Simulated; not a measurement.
Input and command of a calculation (plane waves; scalar-relativistic PAW potentials unless the input names others):

```yaml
crystal:
  lattice:
    - [0.0, 1.59190631, 1.59190631]
    - [1.59190631, 0.0, 1.59190631]
    - [1.59190631, 1.59190631, 0.0]
  atoms:
    - { symbol: B, position: [-0.0065958656, 0.0065958656, 0.0065958656] }
    - { symbol: P, position: [0.7523019905, 0.7476980095, 0.7476980095] }
basis:
  ecutwfc: 420
kpoints:
  mp_grid: { grid: [10, 10, 10] }
hamiltonian:
  xc: pbe
scf:
  occupations: { method: gaussian, width: 0.05 }
  max_iter: 80
output:
  forces: true
  eigenvalues: true
  stress: true
```

```bash
dft run input.yaml --threads 2 --pin off --max-ram 5120MiB --backend cpu --events-out ev --progress --plain --runs-dir out
```

Abridged log:
```
Basis set: ecut = 420 eV, 169 PW (Γ), exchange–correlation on 32×32×32 points (8 copies of the dense FFT grid, shifted against one another)
Bands: 8, of which v1, the nominal top of the filled ones, is band 4 counted from 1 (3 counted from 0)
Symmetry: 4 space group operations
k-points: 171 of 1000 (time reversal used)
SCF iter   1: F=—  HF=-888.385589 eV  |F-HF|=—  |Δ(HF+E_count)|=         —  Δρ=1.24e-1  dr2=7.96e-1  ethr=1.77e-3  ⟨swp⟩=6.1  Hψ=12879  notcnv=0
SCF iter   2: F=—  HF=-888.119114 eV  |F-HF|=—  |Δ(HF+E_count)|=   2.66e-1  Δρ=5.26e-2  dr2=1.41e-1  ethr=1.77e-3  ⟨swp⟩=2.6  Hψ=4098  notcnv=0
SCF iter   3: F=—  HF=-888.055214 eV  |F-HF|=—  |Δ(HF+E_count)|=   6.39e-2  Δρ=4.10e-3  dr2=4.12e-4  ethr=1.76e-3  ⟨swp⟩=3.4  Hψ=2817  notcnv=0
SCF iter   4: F=—  HF=-888.054963 eV  |F-HF|=—  |Δ(HF+E_count)|=   2.51e-4  Δρ=7.80e-4  dr2=2.62e-5  ethr=5.15e-6  ⟨swp⟩=2.0  Hψ=2083  notcnv=0
SCF iter   5: F=—  HF=-888.054957 eV  |F-HF|=—  |Δ(HF+E_count)|=   6.53e-6  Δρ=1.00e-4  dr2=3.75e-7  ethr=3.28e-7  ⟨swp⟩=2.3  Hψ=2080  notcnv=0
SCF iter   6: F=-888.054957 eV  HF=-888.054957 eV  |F-HF|=1.30e-9  |Δ(HF+E_count)|=   1.07e-7  Δρ=1.43e-5  dr2=6.61e-9  ethr=1.25e-9  ⟨swp⟩=7.1  Hψ=8251  notcnv=0
SCF 1 converged in 6 iterations: F = -888.054957 eV  dr2 = 6.61e-9
SCF converged after 6 iterations
Free energy (F): -888.054957 eV
Harris-Foulkes:  -888.054957 eV  (|F-HF|=1.30e-9)
Internal energy: -888.054788 eV  (E = F + TS)
E sigma→0 (E₀):  -888.054872 eV
Entropy (-TS):   -0.000169 eV (-0.085 meV/atom)
Fermi energy:    29.963923 eV
--- Forces (eV/Å), atoms counted from 1 ---
  atom   1  B     -3.55177398     0.00000000     0.00000000
  atom   2  P      3.55177096     0.00000000     0.00000000
--- Stress (GPa, compression-positive) ---
     1145.618149       0.000000       0.000000
        0.000000    1150.376036     -68.475453
        0.000000     -68.475453    1150.376036
  P = ⅓ Tr σ = 1148.7901 GPa (11487.901 kbar)
```

Problem. The run was meant for a cell not far from equilibrium. What is wrong with this input?

Solution. The fault is a lattice far too small (lattice vectors times 0.700). Setting it back cures it. The run converged all the same, with an energy at zero smearing 12.2 eV/atom above the reference's, pressure 1148.79 GPa, largest force 3.552 eV/Å, no gap on the mesh, so convergence alone doesn't show that an input is right. A reference run of the cell with lattice vectors 0.0000 2.2742 2.2742; 2.2742 0.0000 2.2742; 2.2742 2.2742 0.0000 Å and the atoms in their places converged with pressure 0.16 GPa, largest force 0.761 eV/Å, gap on the mesh 0.93 eV.

It took 1.7 s on 2 threads of Arm Neoverse V1, with other jobs on the host, peak memory 0.26 GiB.